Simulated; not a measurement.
A run of the program:

File input.yaml:

```yaml
crystal:
  lattice:
    - [3.9998, 0.0, 0.0]
    - [0.0, 3.9998, 0.0]
    - [0.0, 0.0, 4.018]
  atoms:
    - { symbol: Ba, position: [0.0, 0.0, 0.0] }
    - { symbol: Ti, position: [0.5, 0.5, 0.49] }
    - { symbol: O, position: [0.0, 0.5, 0.517] }
    - { symbol: O, position: [0.5, 0.0, 0.517] }
    - { symbol: O, position: [0.5, 0.5, 0.019] }
kpoints:
  mp_grid: { grid: [7, 7, 7] }
  band_path:
    path:
      - [0.0, 0.0, 0.0]
      - [0.0, 0.5, 0.0]
      - [0.5, 0.5, 0.0]
      - [0.0, 0.0, 0.0]
      - [0.0, 0.0, 0.5]
      - [0.0, 0.5, 0.5]
      - [0.5, 0.5, 0.5]
      - [0.0, 0.0, 0.5]
    npoints: 12
scf:
  occupations: { method: fermi_dirac, width: 0.05 }
hamiltonian:
  xc: r2scan
  pseudopotentials: { kind: all_electron, lapw: { basis_error: 0.002 } }
output:
  forces: true
  stress: true
  eigenvalues: true
```

Potentials or basis: all-electron LAPW, scalar-relativistic.

Run with:

```console
$ dft run input.yaml --threads 4 --pin off --max-ram 12288MiB --backend cpu --events-out ev --progress --plain --runs-dir out
```

Hardware: 4 threads of Intel(R) Xeon(R) 6975P-C (Granite Rapids), with other jobs on the host.

Task: Estimate the wall time of this run.

Result: Wall time 20 s on 4 threads of Intel(R) Xeon(R) 6975P-C (Granite Rapids) (shared host), peak memory 0.71 GiB. Counts: scf iterations 11, plane waves 1189, k points 40, bands 44.
